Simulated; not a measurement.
A run on LiBi that went wrong

Intended: LiBi, PBE, plane waves and PAW. The input:

```yaml
crystal:
  lattice:
    - [3.32059003, 0.0, 0.0]
    - [0.0, 3.32059003, 0.0]
    - [0.0, 0.0, 4.31978816]
  atoms:
    - { symbol: Li, position: [0.5, 0.5, 0.5] }
    - { symbol: Bi, position: [0.0, 0.0, 0.0] }
basis:
  ecutwfc: 420
kpoints:
  mp_grid: { grid: [12, 12, 10] }
hamiltonian:
  xc: pbe
scf:
  occupations: { method: gaussian, width: 0.1 }
  max_iter: 12
  convergence: { dr2_threshold: "1e-19 eV" }
output:
  forces: true
  stress: true
  eigenvalues: true
```

From the log (HF is the Harris–Foulkes energy, dr2 the density residual in eV):

```text
Pseudopotential: Li, paw, valence charge 3, recommended cutoff 420 eV (normal)
Pseudopotential: Bi, paw, valence charge 15, recommended cutoff 420 eV (normal)
Crystal: 2 atoms, lattice volume = 47.631 Å³
Basis set: ecut = 420 eV, 935 PW (Γ), exchange–correlation on 48×48×60 points (8 copies of the dense FFT grid, shifted against one another)
Bands: 13, of which v1, the nominal top of the filled ones, is band 9 counted from 1 (8 counted from 0)
Symmetry: 16 space group operations
Space group: P4/mmm (ITA 123), of the structure as read, at distance tolerance 3.6e-5 Å
k-points: 168 of 1440
Initial density: superposition of atomic densities, corrected by the library's trained network
SCF iter   1: HF=-12601.993501 eV  Δρ=2.41e-3  dr2=3.49e-3
SCF iter   2: HF=-12601.992430 eV  Δρ=1.50e-3  dr2=1.45e-3
SCF iter   3: HF=-12601.992311 eV  Δρ=7.74e-4  dr2=3.55e-4
SCF iter   4: HF=-12601.992136 eV  Δρ=2.24e-4  dr2=2.65e-5
   ...
SCF iter  10: HF=-12601.992116 eV  Δρ=4.94e-9  dr2=3.15e-14
SCF iter  11: HF=-12601.992116 eV  Δρ=8.01e-10  dr2=5.61e-16
SCF iter  12: HF=-12601.992116 eV  Δρ=1.16e-10  dr2=1.09e-17
Error: did not converge after 12 iterations: dr2 = 1.09e-17 (threshold 1.00e-19), under the density mixer `msr1`, which `scf.mixing.algorithm: auto` chose by the deck's other keys (type `scf.mixing.algorithm: msr1` to keep it); raise `scf.max_iter`, which need not help a stalled SCF …
```

Task: Name the fault and the cure.

Result: The fault is an SCF threshold too tight for the iterations allowed. The residual can't fall so far within the iterations allowed. The cure is the default threshold.

Fix:

```diff
 scf:
-  max_iter: 12
-  convergence: { dr2_threshold: "1e-19 eV" }
```

With the mended input the run converges and gives no gap, a pressure of 0.63 GPa.

Timing: of two timed runs behind this (inputs of 2 atoms; 1 unconverged or failed), the shorter lasted 6.4 s of wall time and the longer 6.7 s, on 2 threads (processor not recorded). The program was a development build.
